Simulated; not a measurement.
The computed numbers are results of PBE, scalar-relativistic (collinear spin) in a plane-wave PAW code at 420 eV, Γ-centred 6×8×4 mesh, 0.05 eV Gaussian smearing. The datasets are the program's generated set soft_2.

The calculation on CrXTe4, where X is one element, gave:

```yaml
Space_group: P2/m (No. 10)
Conventional_cell: a = 5.563 Å, b = 4.071 Å, c = 7.574 Å, α = 90.00°, β = 90.24°, γ = 90.00°
Volume: 28.58 Å³/atom
Band_gap: zero (metallic)
Density_of_states_at_the_Fermi_level: about 0.2 states/(eV·atom)
Magnetic_state: ferromagnetic (the only order tried)
Site_spin_moments: Cr 2.86; Te -0.06 μB
Spin_moment_of_the_cell: 2.92 μB
Bader_charges: X -0.27; Cr 0.85; Te -0.02, -0.27 e
Formation_energy_from_the_elements_0_K_uncorrected: -0.14 eV/atom
Bulk_modulus_Birch–Murnaghan: 24 GPa
```

Sites: X on 1a, Cr on 1f, Te on 2n, Te on 2m.

Q: Which element is X?
A. Tl
B. Au
C. Ir
D. Hg

A: B. X is Au, so the compound is CrAuTe4.

The chain of runs began from a structure of the Materials Project database, expanded in volume; all values here are this work's own. Such entries can be computed or ordered models and not known phases.

 Spin–orbit coupling, which matters for such heavy elements, is left out. The run wasn't fully tested for a lower electronic state. Site moments are of spin, integrated over atomic spheres. No antiparallel order was tried.

Time and hardware: 7 of the runs behind this (inputs of 6 atoms) took 2.1 to 3.8 min of wall time each (median 2.6 min), on 4 threads of Arm Neoverse V2. Launch command: `dft run input.yaml --threads 4 --pin off --max-ram 7168MiB --backend cpu --events-out ev --progress --plain --runs-dir out`. The hosts were shared, and the program was a development build.
